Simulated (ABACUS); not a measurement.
**Sn2Pt in ABACUS: the effect of functional**

Crystal: Sn2Pt.

```xyz
3
Lattice="-3.1469 0.0000 3.1469 0.0000 3.1469 3.1469 -3.1469 3.1469 0.0000" Properties=species:S:1:pos:R:3 pbc="T T T"
Pt    0.0000    0.0000    0.0000
Sn   -1.5735    1.5735    1.5735
Sn   -4.7204    4.7204    4.7204
```

The cell isn't the ideal one: volume scaled by 0.94.

Alike in all runs:

```yaml
Program: ABACUS 3.10.1
Task: equation of state
Potentials_or_basis: SG15 ONCV 1.2 PBE
Cutoff: 1143 eV
Density_cutoff: 4572 eV
Basis: plane waves
k_mesh: 5 × 5 × 5
Occupations: fermi-dirac, width 0.05 eV
Spin: no spin polarisation
```

| functional | pressure (GPa) |
| --- | --- |
| LDA | 5.7 |
| PBEsol | ? |
| TPSS | 12.0 |

What does the run with functional PBEsol give?

Pressure 9.3 GPa.

Caveats: the potentials were made for another functional, which shifts forces and pressure.

Timing: 3 timed runs behind this (inputs of 3 atoms) took 10 to 41 s of wall time each, on 4 MPI ranks of Intel Xeon Platinum 8375C (Ice Lake). The hosts were shared with other jobs, which can slow a run.
